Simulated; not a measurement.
The system is SiO2.

```xyz
9
Lattice="4.9150 0.0000 0.0000 -2.4575 4.2565 0.0000 0.0000 0.0000 5.4313" Properties=species:S:1:pos:R:3 pbc="T T T"
Si    2.3047    0.0000    1.8104
Si   -1.1523    1.9959    3.6209
Si    1.3051    2.2606    0.0000
O     2.7648    2.4969    4.7892
O     3.2374    0.6137    2.9788
O     1.3702    1.1459    1.1683
O    -1.0873    3.1105    2.4525
O     0.7800    3.6428    0.6421
O     0.3073    1.7596    4.2630
```

The cell comes from a database or a generator and needn't be the stable form of this composition.

Base run:

- Program: an electronic-structure code
- Functional: BLYP
- Potentials or basis: built-in PAW
- Cutoff: 420 eV (not typed: the program's choice for these potentials)
- k mesh: 6 × 6 × 5
- Occupations: fermi-dirac, width 0.05 eV
- Spin: no spin polarisation

Its results: band gap on the k mesh 6.01 eV, indirect (least direct gap 6.31 eV); pressure 7.0 GPa; largest force 0.269 eV/Å.

Question: The run is repeated on the same cell with these changes: functional from BLYP to PBE; occupations from fermi-dirac, width 0.05 eV to gaussian, width 0.012 eV. What comes out?

Answer: Band gap on the k mesh 5.95 eV, indirect (least direct gap 6.25 eV); pressure 5.5 GPa; largest force 0.285 eV/Å.

Caveats: the PAW data sets come from PBE, with cores solved anew for the run's functional, which leaves a small shift of forces and pressure (some runs); odd divisions of the mesh miss points on the zone boundary, where band edges often lie, so the gap on the mesh can be too wide (some runs).

Wall times with 9 atoms in the input: PBE single point, 2.6 s; BLYP band structure, 12 s. They ran on 4 threads of Arm Neoverse V1. Launch command: `dft run input.yaml --threads 4 --pin off --max-ram 11264MiB --backend cpu --events-out ev --progress --plain --runs-dir out`. Each time covers all that its run computed. The hosts were shared, so the times are rough. The program was a development build.
